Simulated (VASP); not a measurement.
The system is MnSe.

```
Mn Se
1.0
     0.00000    2.91000    2.91000
     2.91000    0.00000    2.91000
     5.82000    5.82000    0.00000
Mn Se
2 2
Direct
  0.00000 0.00000 0.00000
  0.00000 0.00000 0.50000
  0.75000 0.75000 0.37500
  0.75000 0.75000 0.87500
```

Base run:

- Program: VASP 6.6.1
- Functional: PBEsol
- Potentials or basis: VASP PAW PBE potentials, release 64 (Mn_pv, Se)
- Cutoff: 520 eV
- k mesh: 7 × 7 × 4
- Occupations: gaussian, width 0.05 eV
- Spin: collinear spin, ferromagnetic start
- Starting moments: [4.0, 4.0, 0.0, 0.0] μB
- Hubbard terms: Mn d U = 4 eV

Its results: band gap on the k mesh 0.78 eV; pressure 3.8 GPa; net moment 10.00 μB per cell; site moments Mn +4.57; Se +0.03 μB.

The run is repeated on the same cell with these changes: spin from collinear spin, ferromagnetic start to collinear spin, antiferromagnetic start; moments at the start from [4.0, 4.0, 0.0, 0.0] to [4.0, -4.0, 0.0, 0.0]. What comes out?

Band gap on the k mesh 1.73 eV; pressure 2.6 GPa; net moment 0.00 μB per cell; site moments Mn +4.50, -4.50; Se -0.01, +0.01 μB.

Caveats: the PAW data sets were made with another functional, which shifts forces and pressure a little; an odd mesh through Γ misses points on the zone boundary, where band edges often lie.

Of two timed runs behind this (PBEsol+U single point; inputs of 4 atoms), the shorter needed 2.7 min of wall time and the longer 3.1 min, on one MPI rank of Intel Xeon 6975P-C (Granite Rapids). Launch command: `mpirun -np 1 vasp_std > vasp.out`. The hosts were shared with other jobs.
